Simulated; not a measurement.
# Sb (P6_3/mmc): further runs, part 2 of 2

Earlier steps stand in the parts before.

### Step 3. Relaxation of cell and atoms, PBEsol+D4

Contents of input.yaml:

```yaml
crystal:
  lattice:
    - [3.3545324186, 0.0, 0.0]
    - [-1.6772662093, 2.9051102923, 0.0]
    - [0.0, 0.0, 5.47016065]
  atoms:
    - { symbol: Sb, position: [0.6666666667, 0.3333333333, 0.75] }
    - { symbol: Sb, position: [0.3333333333, 0.6666666667, 0.25] }
hamiltonian:
  xc: pbesol
  pseudopotentials: { kind: paw }
  dispersion: d4
kpoints:
  mp_grid: { grid: [9, 9, 5] }
scf:
  occupations: { method: fermi_dirac, width: 0.05 }
output:
  forces: true
  stress: true
  eigenvalues: true
relax:
  f_tol: 0.01
  max_steps: 40
  cell: { stress_tol: 0.05 }
```

Potentials or basis: built-in PAW.

On the command line:

```
$ dft run input.yaml --threads 2 --pin off --max-ram 5632MiB --backend cpu --events-out ev --progress --plain --runs-dir out
```

Wall time 5.3 s (2 threads of Arm Neoverse V2, shared host); peak memory 0.34 GiB.

The run converged. Its results:

```yaml
Free_energy: -12816.4149 eV
Relaxed_volume: 25.22 Å³/atom
Relaxed_cell: a = 3.295 Å, b = 3.295 Å, c = 5.366 Å, α = 90.00°, β = 90.00°, γ = 120.00°
Space_group_after_relaxing_to_0.05_Å: P6_3/mmc (No. 194)
Energy_gained_by_relaxing: 16.8 meV/atom
Ionic_steps: 5
Pressure_after_relaxing: 0.0 GPa
Band_gap_on_the_k_mesh: none (metal or under the smearing width)
```

Stress tensor (GPa, compression positive):
```
-0.04  0.00  0.00
 0.00 -0.04  0.00
 0.00  0.00  0.04
```

The path:
```
step  energy change (eV)  largest force (eV/Å)  volume (Å³)
   1              0.0000                0.0000        53.31
   2             -0.0242                0.0000        48.96
   3             -0.0342                0.0000        50.61
   4             -0.0344                0.0000        50.44
   5             -0.0335                0.0000        50.44
```

Final structure:
```
CELL_PARAMETERS angstrom
3.29456 0.00000 0.00000
-1.64728 2.85317 0.00000
0.00000 0.00000 5.36618
ATOMIC_POSITIONS crystal
Sb 0.66667 0.33333 0.75000
Sb 0.33333 0.66667 0.25000
```

Levels at points of the mesh, in eV from the Fermi level:
| k point | band 13 | band 14 | band 15 | band 16 | band 17 | band 18 |
| --- | --- | --- | --- | --- | --- | --- |
| (0.00, 0.00, 0.00) | -6.15 | 3.94 | 3.94 | 5.72 | 5.72 | 6.03 |

Caveat: the plane-wave basis is chosen anew once the cell has moved, so the energies of steps on either side of that aren't comparable; pairwise dispersion overbinds metals, which lowers pressure and volume; the PAW data sets come from PBE, with cores solved anew for the run's functional, which leaves a small shift of forces and pressure.

### Step 4. Relaxation of cell and atoms, RPBE+D3(BJ)

input.yaml: that of step 3 with these lines changed.

```diff
@@ -9,5 +9,5 @@
 hamiltonian:
-  xc: pbesol
+  xc: rpbe
   pseudopotentials: { kind: paw }
-  dispersion: d4
+  dispersion: d3bj
 kpoints:
```

Potentials or basis: built-in PAW.

On the command line:

```
$ dft run input.yaml --threads 2 --pin off --max-ram 5632MiB --backend cpu --events-out ev --progress --plain --runs-dir out
```

The program printed:

```text
Warning: RAYON_NUM_THREADS=2 ignored (pool sized by the plan → 2); use --threads N
Engine: dft, aarch64-unknown-linux-gnu
Pseudopotentials: kind: paw
Pseudopotential: Sb, paw, valence charge 15, recommended cutoff 420 eV (normal), Sb.paw
Functional definition: RPBE
  parameter kappa = 0.804
  parameter beta = 0.06672455060314922
  exchange = rpbe_x(kappa = kappa, mu = beta*pi^2/3)
  correlation = pbe_c(beta = beta)
Crystal: 2 atoms, lattice volume = 53.308 Å³
Basis set: ecut = 420 eV, 1087 PW (Γ), exchange–correlation on 48×48×80 points (8 copies of the dense FFT grid, shifted against one another)
Bands: 19, of which v1, the nominal top of the filled ones, is band 15 counted from 1 (14 counted from 0)
Symmetry: 24 space group operations
[... 130 lines left out ...]
        0.009963      -0.000000       0.000000
       -0.000000       0.009963       0.000000
        0.000000       0.000000       0.018264
  P = ⅓ Tr σ = 0.0127 GPa (0.127 kbar)
--- Band table (eV; the first three rows and the last of 36) ---
  k-point 0: bands = ["-12.2459", "-12.2446", "-12.2200", "-12.2200", "-12.2047", "-12.2047", "-12.1808", "-12.1808", "-12.0381", "-12.0381", "1.6836", "7.5896", "9.4132", "22.4252", "22.4252", "24.7537", "24.7537", "25.7574", "26.5270"]
  k-point 1: bands = ["-12.2448", "-12.2438", "-12.2328", "-12.2328", "-12.2121", "-12.2121", "-12.1528", "-12.1528", "-12.0458", "-12.0458", "1.9483", "5.9059", "11.6176", "22.6505", "22.6505", "22.8955", "24.6111", "24.6111", "26.5682"]
  k-point 2: bands = ["-12.2431", "-12.2426", "-12.2379", "-12.2379", "-12.2277", "-12.2277", "-12.1082", "-12.1082", "-12.0697", "-12.0697", "2.7449", "4.0746", "14.9941", "18.8310", "23.2706", "23.2706", "24.0653", "24.0653", "26.6766"]
  k-point 35: bands = ["-12.2598", "-12.2598", "-12.2180", "-12.1345", "-12.1259", "-12.1257", "-12.1257", "-12.1132", "-12.0356", "-12.0356", "9.4237", "9.4237", "11.7567", "11.7567", "12.2032", "13.4610", "21.2415", "21.2415", "24.4404"]
--- Relaxed structure (6 steps of the walk, 6 accepted, 1 SCFs on fresh bases) ---
  F+E_penalty+E_count = -12992.00658010 eV   max|allowed force component| = 6.939e-17 eV/Å   (the final SCF, on the basis selected at the relaxed cell)
  cell:  # Å, volume = 39.7730 Å³
    - [3.052573528483972, 7.15258461329569e-36, 0.0]
    - [-1.526286764241986, 2.643606222587021, 0.0]
    - [0.0, 0.0, 4.928622606136433]
  atoms:
    - { symbol: Sb, position: [0.6666666666666665, 0.33333333333333326, 0.75] }
    - { symbol: Sb, position: [0.33333333333333326, 0.6666666666666665, 0.25] }
```

Wall time 7.2 s (2 threads of Arm Neoverse V2, shared host); peak memory 0.34 GiB.

Results:

```yaml
Free_energy: -12992.0066 eV
Relaxed_volume: 19.89 Å³/atom
Relaxed_cell: a = 3.053 Å, b = 3.053 Å, c = 4.929 Å, α = 90.00°, β = 90.00°, γ = 120.00°
Space_group_after_relaxing_to_0.05_Å: P6_3/mmc (No. 194)
Energy_gained_by_relaxing: 628.6 meV/atom
Ionic_steps: 7
Pressure_after_relaxing: 0.0 GPa
Band_gap_on_the_k_mesh: none (metal or under the smearing width)
```

Step by step:
```tsv
step	energy change (eV)	largest force (eV/Å)	volume (Å³)
1	0.0000	0.0000	53.31
2	-0.9088	0.0000	45.94
3	-1.2573	0.0000	39.39
4	-1.2590	0.0000	39.88
5	-1.2605	0.0000	39.84
6	-1.2606	0.0000	39.77
7	-1.2571	0.0000	39.77
```

Final structure:
```yaml
crystal:
  lattice:
    - [3.05257, 0.00000, 0.00000]
    - [-1.52629, 2.64361, 0.00000]
    - [0.00000, 0.00000, 4.92862]
  atoms:
    - { symbol: Sb, position: [0.66667, 0.33333, 0.75000] }
    - { symbol: Sb, position: [0.33333, 0.66667, 0.25000] }
```

Levels at points of the mesh, in eV from the Fermi level:
```csv
k point,band 12,band 13,band 14,band 15,band 16,band 17,band 18,band 19
"(0.00, 0.00, 0.00)",-9.78,-7.96,5.06,5.06,7.38,7.38,8.39,9.16
```

Caveat: the volume moved by over 15 %; the plane-wave basis is chosen anew once the cell has moved, so the energies of steps on either side of that aren't comparable; pairwise dispersion overbinds metals, which lowers pressure and volume; the PAW data sets come from PBE, with cores solved anew for the run's functional, which leaves a small shift of forces and pressure. The run has no spin-orbit coupling, so splittings on Sb are missing.

### Step 5. Summary

```tsv
level	gap on the mesh (eV)	pressure (GPa)	relaxed volume (Å³/atom)
PBEsol+D3(BJ)	none	0.0	24.72
PBEsol+D4	none	0.0	25.22
RPBE+D3(BJ)	none	0.0	19.89
```

Alike in all rows: task relaxation of cell and atoms; potentials or basis built-in PAW; no spin polarisation; cell relaxed; k mesh 9 × 9 × 5; cutoff (eV) 420; smearing fermi-dirac 0.05 eV.

Caveats: the plane-wave basis is chosen anew once the cell has moved, so the energies of steps on either side of that aren't comparable; pairwise dispersion overbinds metals, which lowers pressure and volume; the PAW data sets come from PBE, with cores solved anew for the run's functional, which leaves a small shift of forces and pressure; the volume moved by over 15 % (some runs).

Absolute energies hang on the potentials; compare differences alone.
